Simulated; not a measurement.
# RbCl: equation of state with LDA

Crystal: RbCl.

```
CELL_PARAMETERS angstrom
0.00000 3.27400 3.27400
3.27400 0.00000 3.27400
3.27400 3.27400 0.00000
ATOMIC_POSITIONS crystal
Rb 0.00000 0.00000 0.00000
Cl 0.50000 0.50000 0.50000
```

```
Program             : unnamed code
Task                : equation of state
Functional          : LDA
Potentials or basis : built-in PAW
Cutoff              : 420 eV
Density cutoff      : 1680 eV
k mesh              : 7 × 7 × 7
Occupations         : fermi-dirac, width 0.05 eV
Spin                : no spin polarisation
```

```json
{
  "Equilibrium volume": "32.42 Å³/atom (rough: see the caveat)",
  "Bulk modulus": "22 GPa (rough)"
}
```

Energy against volume, from the lowest point:
```tsv
volume (Å³/atom)	energy (meV/atom)
32.989	0.00
33.690	2.47
34.392	6.56
35.094	12.08
35.796	18.84
36.498	26.68
37.200	35.46
```

All runs of the series together: 6.6 s on 2 threads of AMD EPYC 7R43 64-Core Processor (Zen 3) (shared host).

Caveat: the minimum lies near or beyond the end of the volumes run.
